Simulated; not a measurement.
Computed with DFT PBE, scalar-relativistic, plane waves, PAW. All cells share a 420 eV cutoff and Γ-centred k meshes spaced at most about 0.3 Å⁻¹ (about 0.25 or finer for metals, 2π included). No spin polarisation.

All energies are static (0 K, no zero-point motion).

Compare these two cells of InSe, each relaxed at this level.

A. Space group Fm-3m (No. 225), cubic, a = 5.921 Å. Around In lie 6 Se at 2.96 Å; around Se lie 6 In at 2.96 Å.

B. Space group C2/m (No. 12), monoclinic, a = 11.497 Å, b = 4.127 Å, c = 5.680 Å, β = 108.3°. Around In lie 3 Se at 2.70–2.72 Å and 1 In at 2.83 Å; Se has 3 In at 2.70–2.72 Å.

Question: Which form is favoured at zero pressure, and by what margin per atom?

Answer: B is lower, by 53 meV/atom. A has the rock salt type, space group Fm-3m (No. 225), 25.9 Å³/atom and no gap on its mesh; B has space group C2/m (No. 12), 32.0 Å³/atom and a gap of 1.07 eV. Counting Se atoms around In (those within 1.25 times the shortest such distance or 1.15 times the sum of covalent radii, 1.27 where that leaves under three), A has In 6 and B has In 3. Origin: A, invented; B, reached from a cell as deposited in COD. The lowest form computed isn't among them: it has space group P6_3/mmc (No. 194), 33.8 Å³/atom, is reached from a cell as deposited in COD and lies 35 meV/atom below the best shown. Checks on A: no imaginary mode at Γ (other wave vectors untested).

No dispersion correction is applied, so the spacing and binding between layers, chains or molecules are poorly described (C2/m), and this can change margins and order among such cells. Kohn–Sham gaps at this level usually fall short of measured ones. In Fm-3m an odd number of electrons in the primitive cell allows no gap without spin; a larger cell or a magnetic state could open one. Some candidate types were left out of the draw beforehand, so a known form may be missing.
